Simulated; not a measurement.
## Notes on ZnPtF6

```
CELL_PARAMETERS angstrom
2.52845 4.37941 0.00000
-2.52845 4.37941 0.00000
0.00000 -2.91960 4.67781
ATOMIC_POSITIONS crystal
Pt 0.00000 0.00000 0.00000
F 0.23400 0.64400 0.74500
F 0.86700 0.23400 0.74500
F 0.64400 0.86700 0.74500
F 0.76600 0.35600 0.25500
F 0.13300 0.76600 0.25500
F 0.35600 0.13300 0.25500
Zn 0.50000 0.50000 0.50000
```

Method: PBE, no spin polarisation; PAW, plane waves to 420 eV, 6×6×6 Γ-centred mesh, fermi-dirac occupations (width 0.1 eV), atoms fixed.

Question: Is there a gap, and of what kind?

Answer: The gap is 2.12 eV, direct at the points sampled.

Question: Give the Bader charges.

Answer: Bader charges in e: Zn +1.55, Pt +2.01, F -0.59. In the mean Pt gives up most and F takes most.

Question: What do density and ELF say about some of the short contacts?

Answer: Pt–F at 1.92 Å: least valence density 0.93 e/Å³ and ELF 0.20 there. F–Zn at 1.99 Å: least valence density 0.48 e/Å³ and ELF 0.13 there. Both are smooth PAW fields, read partly inside the augmentation spheres.

Question: Which orbitals make up the band edges?

Answer: Within 0.7 eV of the edges, the states project mainly on Pt d (53 %) and F p (44 %) below the gap and on Pt d (54 %) and F p (35 %) above it.

Origin: a database entry at a rescaled volume. Caveats: no spin-orbit coupling, which can shift this gap by tenths of an eV.

Time and hardware: the run behind this (8 atoms in its input) took 73 s (wall time) on one thread (processor not recorded). The program was a development build.
